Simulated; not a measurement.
An input (plane waves, PAW) for EuMn2As2 that has something wrong with it:

```yaml
crystal:
  lattice:
    - [4.256484281722, 2.886766250681e-11, 0.0]
    - [-2.128242140886, 3.686223518766, 0.0]
    - [0.0, 0.0, 7.0765540725]
  atoms:
    - { symbol: Eu, position: [0.0, 0.0, 0.0029208516], spin: 7.0 }
    - { symbol: Mn, position: [0.3333333333333, 0.6666666666667, 0.6183310442], spin: 3.5 }
    - { symbol: Mn, position: [0.6666666666667, 0.3333333333333, 0.3791532979], spin: -3.5 }
    - { symbol: As, position: [0.3333333333333, 0.6666666666667, 0.2636545463] }
    - { symbol: As, position: [0.6666666666667, 0.3333333333333, 0.73594026] }
basis:
  ecutwfc: 30
  ecutrho_ratio: 4
kpoints:
  mp_grid: { grid: [8, 8, 4] }
hamiltonian:
  xc: r2scan
scf:
  occupations: { method: gaussian, width: 0.05 }
  max_iter: 100
output:
  forces: true
  stress: true
magnetization:
  spin_polarized: true
```

Launched as:
```sh
dft run input.yaml --threads 4 --pin off --max-ram 7168MiB --backend cpu --events-out ev --progress --plain --runs-dir out
```

**Question.** What is wrong with it?

**Answer.** A cutoff far too low. Against the sound input: basis.ecutwfc: 500 → 30 (the cap on iterations is only a precaution).

What the program printed:

```
Error: inconsistent input (basis.ecutwfc, kpoints): the smallest per-k basis holds n_pw = 36 plane waves (k-point 1, counted from 0 among those solved) but the deck needs at least 42 band(s) per channel, and no run solves more bands than the smallest per-k basis has plane waves; raise basis.ecutwfc until the smallest per-k basis, which caps the automatic band count, holds at least 42 plane waves
```

The input was refused before any iteration. Cost: 0.14 s on 4 threads of Arm Neoverse V2 (shared host), peak memory 0.097 GiB. The run before the change (r²SCAN, 500 eV, 8×8×4 mesh) gave:

```tsv
run	P (GPa)	gap on the mesh (eV)	cell moment (μB)	largest force component (eV/Å)
sound	0.0	metal	7.00	0.006
```

The two runs also differ in their start: the sound one had the moments 7.48, 4.44, -4.42, 0.00, 0.00 μB typed, and went on from the state of an earlier run.

The chain of runs began from a cell as deposited in COD, expanded in volume.

Of that run: Without a U the 4f levels of Eu lie too near the Fermi level, so their share of the states there, and what hangs on it, is overstated. The run wasn't fully tested for a lower electronic state.
